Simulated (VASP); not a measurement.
Crystal: In2Au.

```
In Au
1.0
     0.00000    3.25100    3.25100
     3.25100    0.00000    3.25100
     3.25100    3.25100    0.00000
In Au
2 1
Direct
  0.25000 0.25000 0.25000
  0.75000 0.75000 0.75000
  0.00000 0.00000 0.00000
```

| Property | Result |
| --- | --- |
| Program | VASP 6.6.1 |
| Task | relaxation of cell and atoms |
| Functional | r2SCAN |
| Potentials or basis | VASP PAW PBE potentials, release 64 (In_d, Au) |
| Cutoff | 600 eV |
| k mesh | 10 × 10 × 10 |
| Occupations | methfessel-paxton, width 0.1 eV |
| Spin | no spin polarisation |

At the start: pressure 2.6 GPa; volume 22.91 Å³/atom.

Q: How do energy, volume and symmetry change on relaxing?

A: Over 3 steps the energy falls by 5.4 meV/atom and the volume is 23.62 Å³/atom (+3.1 %); space group Fm-3m (No. 225, to 0.05 Å).

The path:
```tsv
step	energy change (eV)	largest force (eV/Å)	pressure (GPa)	volume (Å³)
1	0.0000	0.0000	2.59	68.72
2	-0.0088	0.0000	-1.43	72.47
3	-0.0161	0.0000	0.04	70.86
```

Final structure:
```yaml
crystal:
  lattice:
    - [0.00000, 3.28447, 3.28447]
    - [3.28447, 0.00000, 3.28447]
    - [3.28447, 3.28447, 0.00000]
  atoms:
    - { symbol: In, position: [0.25000, 0.25000, 0.25000] }
    - { symbol: In, position: [0.75000, 0.75000, 0.75000] }
    - { symbol: Au, position: [0.00000, 0.00000, 0.00000] }
```

Caveat: the PAW data sets were made with another functional, which shifts forces and pressure a little.

The r2SCAN cell relaxation behind this (3 atoms in its input) needed 8.2 min on one MPI rank of Intel Xeon 6975P-C (Granite Rapids). The command was `mpirun -np 1 vasp_std > vasp.out`. The host was shared with other jobs, which can slow a run.
